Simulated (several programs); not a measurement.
**Cs2O2 (Immm) from semi-empirical methods to plane-wave DFT**

Cs2O2 (Immm) from a database structure, relaxed with r2SCAN in the unnamed code, was computed with several methods. It is orthorhombic, Immm (No. 71); conventional cell a = 4.316 Å, b = 6.456 Å, c = 7.548 Å, 26.29 Å³ an atom. Cs is surrounded by 6 O at 2.94–3.13 Å; O is surrounded by 1 O at 1.50 Å and 6 Cs at 2.94–3.13 Å. Spin-unpolarised throughout; all numbers are computed.

```cif
data_structure
_symmetry_space_group_name_H-M 'Immm'
_symmetry_Int_Tables_number 71
_cell_length_a 4.3159
_cell_length_b 6.4558
_cell_length_c 7.5483
_cell_angle_alpha 90.000
_cell_angle_beta 90.000
_cell_angle_gamma 90.000
_cell_volume 210.31
loop_
_atom_site_label
_atom_site_type_symbol
_atom_site_symmetry_multiplicity
_atom_site_Wyckoff_symbol
_atom_site_fract_x
_atom_site_fract_y
_atom_site_fract_z
_atom_site_occupancy
Cs1 Cs 4 i 0.00000 0.00000 0.25415 1
O1 O 4 g 0.50000 0.11592 0.50000 1
```

Gaps and times are for a single point on this cell; volume and bulk modulus come from each method's own relaxation or energy curve at fixed shape, which is too stiff where a cell has free coordinates or axes. Times are rough, from shared hosts (Arm Neoverse V1; Arm Neoverse V2; Intel Xeon Platinum 8375C CPU @ 2.90GHz), and each method has its own mesh and cell size. A dagger marks a closed or tiny gap in a crystal that DFT finds insulating: a failure of the method or a wrong SCF state. A double dagger marks a value from a curve with shape and coordinates held. PM6 (MOPAC), PM7 (MOPAC), GFN1-xTB (tblite) treat a cluster of cells at its zone centre, which samples few k points: where these miss a band edge, the gap comes out too large for that reason alone. Gaps from k meshes are read at a limited set of points (mesh, symmetry points, PBE's band edges), so each method's own least gap may be somewhat smaller. xTB and the PM methods were fitted mostly to molecules, and can miss a solid's gap by electronvolts. Minimal bases can be far off for gaps. Times of the plane-wave ladder aren't listed, since it ran on unlike processors and cards. GLLB-SC's gap includes the derivative discontinuity. G0W0 is at finite bands, cutoff and mesh. d marks a direct gap, i an indirect one (no mark: not told apart), a dash a value that wasn't computed or didn't pass its checks.

```json
{"method": "PBEsol", "kind": "semilocal", "gap (eV)": "–", "own volume (Å³/atom)": "25.29", "bulk modulus (GPa)": "–", "atoms computed": "4", "processor time": "–"}
{"method": "light PBE (260 eV and a coarse mesh)", "kind": "light plane-wave", "gap (eV)": "1.71 i", "own volume (Å³/atom)": "–", "bulk modulus (GPa)": "–", "atoms computed": "4", "processor time": "2.2 s"}
{"method": "PM6 (MOPAC)", "kind": "semi-empirical", "gap (eV)": "3.85", "own volume (Å³/atom)": "–", "bulk modulus (GPa)": "–", "atoms computed": "cluster", "processor time": "–"}
{"method": "GFN1-xTB (tblite)", "kind": "tight binding", "gap (eV)": "2.10", "own volume (Å³/atom)": "24.06‡", "bulk modulus (GPa)": "98‡", "atoms computed": "cluster", "processor time": "–"}
{"method": "LDA", "kind": "semilocal", "gap (eV)": "1.51 i", "own volume (Å³/atom)": "–", "bulk modulus (GPa)": "–", "atoms computed": "4", "processor time": "–"}
{"method": "PM7 (MOPAC)", "kind": "semi-empirical", "gap (eV)": "2.12", "own volume (Å³/atom)": "–", "bulk modulus (GPa)": "–", "atoms computed": "cluster", "processor time": "–"}
{"method": "PBE", "kind": "semilocal", "gap (eV)": "1.75 i", "own volume (Å³/atom)": "27.56", "bulk modulus (GPa)": "29‡", "atoms computed": "4", "processor time": "–"}
{"method": "r2SCAN", "kind": "semilocal", "gap (eV)": "2.13 i", "own volume (Å³/atom)": "26.29", "bulk modulus (GPa)": "35‡", "atoms computed": "4", "processor time": "–"}
{"method": "PBE/SZV (CP2K)", "kind": "small basis", "gap (eV)": "overlap 0.24†", "own volume (Å³/atom)": "–", "bulk modulus (GPa)": "–", "atoms computed": "4", "processor time": "–"}
{"method": "GLLB-SC (GPAW)", "kind": "model potential", "gap (eV)": "4.58", "own volume (Å³/atom)": "–", "bulk modulus (GPa)": "–", "atoms computed": "4", "processor time": "–"}
{"method": "PBE/DZVP (CP2K)", "kind": "small basis", "gap (eV)": "1.66 i", "own volume (Å³/atom)": "27.51‡", "bulk modulus (GPa)": "32‡", "atoms computed": "4", "processor time": "–"}
{"method": "PBE+SOC", "kind": "semilocal", "gap (eV)": "1.75 i", "own volume (Å³/atom)": "–", "bulk modulus (GPa)": "–", "atoms computed": "4", "processor time": "–"}
{"method": "G0W0@PBE (140 eV screening cutoff)", "kind": "many-body", "gap (eV)": "3.06", "own volume (Å³/atom)": "–", "bulk modulus (GPa)": "–", "atoms computed": "4", "processor time": "–"}
{"method": "G0W0@LDA (140 eV screening cutoff)", "kind": "many-body", "gap (eV)": "3.16", "own volume (Å³/atom)": "–", "bulk modulus (GPa)": "–", "atoms computed": "4", "processor time": "–"}
{"method": "G0W0@r2SCAN (210 eV screening cutoff)", "kind": "many-body", "gap (eV)": "3.36", "own volume (Å³/atom)": "–", "bulk modulus (GPa)": "–", "atoms computed": "4", "processor time": "–"}
```

Against r2SCAN (2.13 eV) and with closed or daggered gaps left aside, the nearest gap at the points sampled is that of PM7 (MOPAC) (-0.01 eV) and the farthest that of GLLB-SC (GPAW) (+2.45 eV). r2SCAN is only a yardstick of convenience: semilocal gaps usually lie below measured ones, which GLLB-SC and hybrids aim to mend.

Volumes against r2SCAN's: PBEsol -3.8 %, PBE +4.8 %.

Runs without a result: GFN2-xTB (tblite) (single point), PBE/single zeta (GPAW) (single point, out of time).

Only the rows marked +SOC include spin-orbit coupling.
